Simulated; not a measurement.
Crystal: MoPt3.

```xyz
4
Lattice="2.7929 0.0000 0.0000 0.0000 4.5647 0.0000 0.0000 0.0000 4.8978" Properties=species:S:1:pos:R:3 pbc="T T T"
Pt    0.0000    2.2823    4.1489
Pt    1.3964    0.0000    3.2152
Pt    1.3964    2.2823    1.6553
Mo    0.0000    0.0000    0.7761
```

The cell comes from a database or a generator and needn't be the stable form of this composition.

```yaml
Program: an electronic-structure code
Task: single point
Functional: PBEsol
Potentials_or_basis: all-electron LAPW, scalar-relativistic
Cutoff: 272 eV (chosen from the basis error)
Basis_error_allowed: 0.001 eV/atom
k_mesh: 9 × 6 × 6
Occupations: fermi-dirac, width 0.05 eV
Spin: no spin polarisation
```

On this cell: pressure -10.8 GPa; largest force 0.060 eV/Å; band gap on the k mesh none (metal or under the smearing width).

The same run follows on a disturbed copy (atoms moved at random, drawn with an rms of 0.05 Å):

```
Pt Mo
1.0
     2.79287    0.00000    0.00000
     0.00000    4.56468    0.00000
     0.00000    0.00000    4.89781
Pt Mo
3 1
Direct
  0.00411 0.48463 0.85021
  0.47544 0.00711 0.65855
  0.49496 0.50524 0.33863
  0.99405 0.00360 0.16998
```

Task: What does the disturbed cell give?

Result: The energy (extrapolated to zero smearing) moves by +16.4 meV/atom; pressure -9.9 GPa; largest force 0.929 eV/Å; band gap on the k mesh none (metal or under the smearing width).

Forces on the atoms (eV/Å):
```
Pt  -0.262  0.891  0.038
Pt   0.240 -0.612  0.064
Pt   0.066 -0.025  0.290
Mo  -0.044 -0.253 -0.392
```

Stress tensor (GPa, compression positive):
```
-10.05  -0.36   0.01
 -0.36  -9.89   0.47
  0.01   0.47  -9.79
```

Of two timed runs behind this (PBEsol single point; inputs of 4 atoms), the shorter took 1.7 min of wall time and the longer 3.1 min, on 2 threads of Intel Xeon 6975P-C (Granite Rapids). Launch command: `dft run input.yaml --threads 2 --pin off --max-ram 8192MiB --backend cpu --events-out ev --progress --plain --runs-dir out`. The hosts were shared, and the program was a development build.
